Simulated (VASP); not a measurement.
# HfO2 (Fm-3m) in VASP: single point with PBE

Aim: the single point of HfO2 with PBE.

Everything below comes from runs of VASP 6.6.1. Logs are shortened: lines on timing, memory, paths and dates and some standing lists are left out, and cuts for length are marked.

## 1. Starting point

Symmetry: Fm-3m, No. 225, cubic system. Conventional cell: a = 5.189 Å, b = 5.189 Å, c = 5.189 Å, α = 90.00°, β = 90.00°, γ = 90.00°. Hf (site symmetry m-3m) has 8 O at 2.25 Å as nearest neighbours. O (site symmetry -43m) has 4 Hf at 2.25 Å as nearest neighbours.

Measurements of this composition are mostly on another form, of space group No. 14.

## 2. Single point, PBE

INCAR reads:

```
PREC     = Accurate       # precision mode
ENCUT    = 520            # plane-wave cutoff, eV
EDIFF    = 1E-6           # SCF threshold, eV
ISMEAR   = -1             # smearing method
SIGMA    = 0.1            # smearing width, eV
LREAL    = False          # projectors in reciprocal space
LASPH    = True           # aspherical terms in the spheres
NELM     = 80             # most SCF steps
ALGO     = Fast           # electronic algorithm
ISIF     = 2              # what is computed and relaxed
LWAVE    = False          # write WAVECAR
LCHARG   = False          # write CHGCAR
GGA      = PE             # functional
NBANDS   = 18             # bands
```

KPOINTS reads:

```
Automatic mesh
0
Gamma
  9 9 9
```

POSCAR reads:

```
HfO2
1.0
    0.0000000000      2.5946260000      2.5946260000
    2.5946260000      0.0000000000      2.5946260000
    2.5946260000      2.5946260000      0.0000000000
Hf O
1 2
Direct
    0.0000000000      0.0000000000      0.0000000000
    0.2500000000      0.2500000000      0.2500000000
    0.7500000000      0.7500000000      0.7500000000
```

Potentials or basis: VASP PAW PBE potentials, release 64 (Hf_pv, O).

Launch:

```
$ cat potpaw_PBE.64/Hf_pv/POTCAR potpaw_PBE.64/O/POTCAR > POTCAR
$ mpirun -np 1 vasp_std > vasp.out
```

OUTCAR:

```text
PREC = Accurate
   ENCUT = 520
   EDIFF = 1E-6
   ISMEAR = -1
   LREAL = False
   LASPH = True
   NELM = 80
   ISIF = 2
   GGA = PE

 ion  position               nearest neighbor table
   1  0.000  0.000  0.000-   3 2.25   3 2.25   3 2.25   2 2.25   3 2.25   2 2.25   2 2.25   2 2.25

   2  0.250  0.250  0.250-   1 2.25   1 2.25   1 2.25   1 2.25
   3  0.750  0.750  0.750-   1 2.25   1 2.25   1 2.25   1 2.25

  LATTYP: Found a face centered cubic cell.
 ALAT       =     5.1892520000

  Lattice vectors:

 A1 = (   0.0000000000,   2.5946260000,   2.5946260000)
 A2 = (   2.5946260000,   0.0000000000,   2.5946260000)
 A3 = (   2.5946260000,   2.5946260000,   0.0000000000)

Analysis of symmetry for initial positions (statically):
=====================================================================
 Subroutine PRICEL returns:
 Original cell was already a primitive cell.

 Routine SETGRP: Setting up the symmetry group for a
 face centered cubic supercell.

 Subroutine GETGRP returns: Found 48 space group operations
 (whereof 48 operations were pure point group operations)
 out of a pool of 48 trial point group operations.

The static configuration has the point symmetry O_h .

Analysis of symmetry for dynamics (positions and initial velocities):
=====================================================================
 Subroutine PRICEL returns:
 Original cell was already a primitive cell.

 Routine SETGRP: Setting up the symmetry group for a
 face centered cubic supercell.

 Subroutine GETGRP returns: Found 48 space group operations
 (whereof 48 operations were pure point group operations)
 out of a pool of 48 trial point group operations.

The dynamic configuration has the point symmetry O_h .

 Subroutine INISYM returns: Found 48 space group operations
 (whereof 48 operations are pure point group operations),
 and found     1 'primitive' translations

----------------------------------------------------------------------------------------

                                     Primitive cell

  volume of cell :      34.9345

  direct lattice vectors                    reciprocal lattice vectors
     0.000000000  2.594626000  2.594626000    -0.192706001  0.192706001  0.192706001
     2.594626000  0.000000000  2.594626000     0.192706001 -0.192706001  0.192706001
     2.594626000  2.594626000  0.000000000     0.192706001  0.192706001 -0.192706001

  length of vectors
     3.669355278  3.669355278  3.669355278     0.333776584  0.333776584  0.333776584

  position of ions in fractional coordinates (direct lattice)
     0.000000000  0.000000000  0.000000000
[... 71 lines left out ...]
   PREC   = accura    normal or accurate (medium, high low for compatibility)
   ISTART =      0    job   : 0-new  1-cont  2-samecut
   ICHARG =      2    charge: 1-file 2-atom 10-const
   ISPIN  =      1    spin polarized calculation?
   LNONCOLLINEAR =      F non collinear calculations
   LSORBIT =      F    spin-orbit coupling
   LASPH  =      T    aspherical Exc in radial PAW
   ENCUT  =  520.0 eV  38.22 Ry    6.18 a.u.   6.82  6.82  6.82*2*pi/ulx,y,z
   NELM   =     80;   NELMIN=  2; NELMDL= -5     # of ELM steps
   EDIFF  = 0.1E-05   stopping-criterion for ELM
   LREAL  =      F    real-space projection
[... 7 lines left out ...]
   TEBEG  =    0.0;   TEEND  =   0.0 temperature during run
   PSTRESS=    0.0 pullay stress
   NELECT =      22.0000    total number of electrons
   NUPDOWN=      -1.0000    fix difference up-down
   EMIN   =  10.00;   EMAX   =-10.00  energy-range for DOS
   EFERMI =   0.00;   METHOD = LEGACY
   ISMEAR =    -1;   SIGMA  =   0.10  broadening in eV -4-tet -1-fermi 0-gaus
   EFERMI_NEDOS =   21; number of points for ismear=-14 and -15
   IALGO  =     68    algorithm
   IMIX   =      4    mixing-type and parameters
     AMIX     =   0.40;   BMIX     =  1.00
     AMIX_MAG =   1.60;   BMIX_MAG =  1.00
  volume/ion in A,a.u.               =      11.64        78.58
  Fermi-wavevector in a.u.,A,eV,Ry     =   1.403237  2.651733 26.790871  1.969073
  Thomas-Fermi vector in A             =   2.525919
   LORBIT       =      0    0 simple, 1 ext, 2 COOP (PROOUT), +10 PAW based schemes
   GGA     = PE    functional components
   LHFCALC =     F    Hartree Fock is set to
   AEXX    =    0.0000 exact exchange contribution
   IVDW    =     0    specifies the selected vdW correction
   LEPSILON=     F    determine dielectric tensor
   LRPA    =     F    only Hartree local field effects (RPA)
 non-spin polarized calculation
 RMM-DIIS sequential band-by-band and
  energy-cutoff  :      520.00
  volume of cell :       34.93
 maximum number of plane-waves:       955
   NGX = 13   NGY = 13   NGZ = 13

 number of electron      21.9999998 magnetization

 Free energy of the ion-electron system (eV)
  ---------------------------------------------------
  ext. energy  EPLUGINS =         0.00000000
  ---------------------------------------------------
  free energy    TOTEN  =       -30.13760204 eV

  energy without entropy =      -30.13760204  energy(sigma->0) =      -30.13760204

 E-fermi :   5.5163     XC(G=0): -11.4699

 val. band max:        3.6517017483   @ k =  -0.4444   0.4444   0.0000
 cond. band min:       7.3606467224   @ k =   0.4444   0.4444   0.0000
 fundamental gap:      3.7089449741
 Fermi energy:         5.5163351602

 k-point     1 :       0.0000    0.0000    0.0000
  band No.  band energies     occupation
      1     -26.3166      2.00000
      2     -26.3166      2.00000
      3     -26.3166      2.00000
      4     -14.6105      2.00000
      5     -11.9167      2.00000
      6      -1.2313      2.00000
[... 481 lines left out ...]
      5     -12.8662      2.00000
      6      -2.2060      2.00000
[... 10 lines left out ...]
     17      15.0185      0.00000
     18      17.1347      0.00000

 [... further k-points ...]
[... 5 lines left out ...]
  --------------------------------------------------------------------------------------
  -------------------------------------------------------------------------------------
  Total       -3.2407824     -3.2407824     -3.2407824      0.0000000      0.0000000     -0.0000000
  in kB     -148.6298924   -148.6298924   -148.6298924      0.0000000      0.0000000     -0.0000000
  external PRESSURE =    -148.6298924 kB  Pullay stress =       0.0000000 kB

 VOLUME and BASIS-vectors are now :
 -----------------------------------------------------------------------------
  energy-cutoff  :      520.00
  volume of cell :       34.93
      direct lattice vectors                 reciprocal lattice vectors
     0.000000000  2.594626000  2.594626000    -0.192706001  0.192706001  0.192706001
     2.594626000  0.000000000  2.594626000     0.192706001 -0.192706001  0.192706001
     2.594626000  2.594626000  0.000000000     0.192706001  0.192706001 -0.192706001

 POSITION                                       TOTAL-FORCE (eV/Angst)
 -----------------------------------------------------------------------------------
      0.00000      0.00000      0.00000         0.000000      0.000000      0.000000
      1.29731      1.29731      1.29731         0.000000      0.000000      0.000000
      3.89194      3.89194      3.89194        -0.000000     -0.000000     -0.000000
 -----------------------------------------------------------------------------------
    total drift:                                0.000000      0.000000      0.000000

  FREE ENERGIE OF THE ION-ELECTRON SYSTEM (eV)
  ---------------------------------------------------
  free  energy   TOTEN  =       -30.1376020422 eV

  energy  without entropy=      -30.1376020401  energy(sigma->0) =      -30.13760204
```

stdout:

```text
POSCAR found type information on POSCAR HfO
 POSCAR found :  2 types and       3 ions
 scaLAPACK will be used
 LDA part: xc-table for (Slater+PW92), standard interpolation
 POSCAR, INCAR and KPOINTS ok, starting setup
 FFT: planning ... GRIDC
 FFT: planning ... GRID_SOFT
 FFT: planning ... GRID
 WAVECAR not read
 entering main loop
```

Wall time 12 s (1 thread of Intel Xeon 6975P-C (Granite Rapids), shared host); peak memory 0.16 GiB.

Results:

```yaml
Free_energy: -30.1376 eV
Pressure: -14.9 GPa
Band_gap_on_the_k_mesh: 3.71 eV, indirect (least direct gap 3.82 eV)
```

Levels at points of the mesh, in eV from the valence-band top:
```tsv
k point	band 7	band 8	band 9	band 10	band 11	band 12	band 13	band 14	band 15	band 16
(0.00, 0.00, 0.00)	-4.88	-4.88	-0.53	-0.53	-0.53	3.75	3.75	5.33	9.61	9.61
```

Caveat: spin-orbit coupling is left out, which moves the levels of the heavy elements; an odd mesh through Γ misses points on the zone boundary, where band edges often lie.
